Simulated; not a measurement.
TaNO: a ladder of calculations

Cell of run 1: a structure deposited in the COD, atoms as given.

Space group P2_1/c (No. 14); a = 4.9680, b = 5.0370, c = 5.1850 Å, β = 99.56°.

| site | Wyckoff | site symmetry | x | y | z |
| --- | --- | --- | --- | --- | --- |
| Ta | 4e | 1 | 0.2921 | 0.0440 | 0.2150 |
| N | 4e | 1 | 0.4425 | 0.7529 | 0.4819 |
| O | 4e | 1 | 0.0650 | 0.3331 | 0.3439 |

One atom of each set is listed.

Relaxed positions (PBE, cell held):

Ta (0.2941, 0.0455, 0.2160)
N (0.4417, 0.7562, 0.4806)
O (0.0627, 0.3269, 0.3454)

All runs are DFT with the program (plane waves and PAW, scalar-relativistic unless spin–orbit coupling is named, Γ-centred meshes, Fermi–Dirac smearing where given) in this cell.

Run 1: PBE, gradients read without the response of the cores, atoms as given; 420 eV, 4×4×4 k-points, smearing 0.02 eV.
Run 2: PBE, gradients read without the response of the cores, atoms relaxed; 420 eV, 4×4×4 k-points, smearing 0.02 eV.
Run 3: r2SCAN, gradients read without the response of the cores, at the relaxed atoms; 500 eV, 4×4×4 k-points, smearing 0.02 eV.
Run 4: PBE with spin–orbit coupling, gradients read without the response of the cores, at the relaxed atoms; 420 eV, 4×4×4 k-points, smearing 0.02 eV.

```json
{"run": "1", "Ta V_zz (η)": "-13.90 (0.50)", "N V_zz (η)": "1.12 (0.46)", "O V_zz (η)": "-2.93 (0.78)"}
{"run": "2", "Ta V_zz (η)": "-12.95 (0.62)", "N V_zz (η)": "1.12 (0.56)", "O V_zz (η)": "-2.98 (0.84)"}
{"run": "3", "Ta V_zz (η)": "?", "N V_zz (η)": "?", "O V_zz (η)": "?"}
{"run": "4", "Ta V_zz (η)": "-13.06 (0.62)", "N V_zz (η)": "1.11 (0.56)", "O V_zz (η)": "-3.02 (0.85)"}
```

V_zz in 10²¹ V/m².

Q: Estimate the row of run 3.

A: Ta: -12.79 (0.62); N: 1.09 (0.59); O: -3.15 (0.87). It lies nearest to run 2, from whose tensors on these sites it differs by 0.34 at most (largest principal value of the difference, on Ta). Taken one at a time, the positions of the atoms (as given or relaxed) move the tensors on these sites by up to 2.04 (largest principal value of the change, on Ta), the functional (r2SCAN with its higher cutoff) by 0.34 (Ta), spin–orbit coupling by 0.25 (Ta).

In run 1 the atoms aren't at the calculated equilibrium (largest force 0.51 eV/Å). The cell isn't the equilibrium one in runs 1, 2 (calculated pressure 5, 5 GPa), and the entry's cell may itself be off.

Time and hardware: 4 timed runs behind this (inputs of 12 atoms) needed 9.9 to 89 s of wall time each, on one thread of AMD EPYC 9R14 (Zen 4). Launch command: `dft run input.yaml --threads 1 --pin off --max-ram 3072MiB --backend cpu --events-out ev --progress --plain --runs-dir out`. The hosts were shared, so the times are rough. The program was a development build.
